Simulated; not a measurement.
**All-electron card of MnAu**

```
CELL_PARAMETERS angstrom
3.18872 0.00000 0.00000
0.00000 3.18872 0.00000
0.00000 0.00000 3.30986
ATOMIC_POSITIONS crystal
Mn 0.50000 0.50000 0.50000
Au 0.00000 0.00000 0.00000
```

Atom numbers follow the list: Mn1, Au2.

Conventional cell: a = 3.189 Å, b = 3.189 Å, c = 3.310 Å, α = 90.00°, β = 90.00°, γ = 90.00°. Around Mn (atom 1) lie 8 Au at 2.80 Å and 4 Mn at 3.19 Å. Around Au (atom 2) lie 8 Mn at 2.80 Å and 4 Au at 3.19 Å.

Structure from Materials Project entry mp-12675 (possibly hypothetical), not relaxed further.

Other magnetic orders may lie lower; this is the state that the run reached.

Spin–orbit coupling is left out, though it moves levels of the heavy atoms by tenths of an eV or more.

Levels of theory: DFT, PBE, all-electron LAPW, scalar-relativistic; DFT, PBE, PAW with the program's default frozen-core files, scalar-relativistic; DFT, PBE, all-electron PAW with datasets made for the crystal, scalar-relativistic.

For LAPW: a Γ-centred 10×10×10 k mesh, Fermi–Dirac smearing of 0.03 eV, basis error target 0.25 meV/atom, spin-polarised from start moments Mn1 4 μB. PAW takes a cutoff of 420 eV at this cell. The crystal-made all-electron datasets (AE datasets) take a cutoff of 260 eV at this cell. The runs share mesh, smearing and spin set-up. Values come from LAPW unless marked.

| Item | Value |
| --- | --- |
| Pressure at this cell | -1.01 GPa |
| Band gap | none: bands cross the Fermi level, a metal |
| Stress xx, yy, zz (compression positive) | -0.92, -0.92, -1.20 GPa |
| Moment of the cell | 4.19 μB |
| Moments in the spheres | Mn1 4.06, Au2 0.08 μB |
| Density of states at the Fermi level (0.2 eV bin) | 1.08 states/eV per cell |
| Löwdin charges (with 0.46 e of the cell spilling out of the atomic basis, so their sizes and signs hang on that basis) | Mn1 0.44, Au2 0.03 e |
| Bader charges (from the PAW run) | Mn1 +0.87, Au2 -0.87 e |
| Contact hyperfine fields (crystal-made datasets) | Mn1 -22.3, Au2 -230.0 T, core polarisation included, positive along the moment of the spin-up electrons |
| Volume per atom | 16.83 Å³ |

Timing: 3 timed runs behind this (inputs of 2 atoms) needed 28 s to 2.2 min of wall time each, on one thread of Arm Neoverse V2. Launch command: `dft run input.yaml --threads 1 --pin off --max-ram 3072MiB --backend cpu --events-out ev --progress --plain --runs-dir out`. The hosts were shared, and the program was a development build.
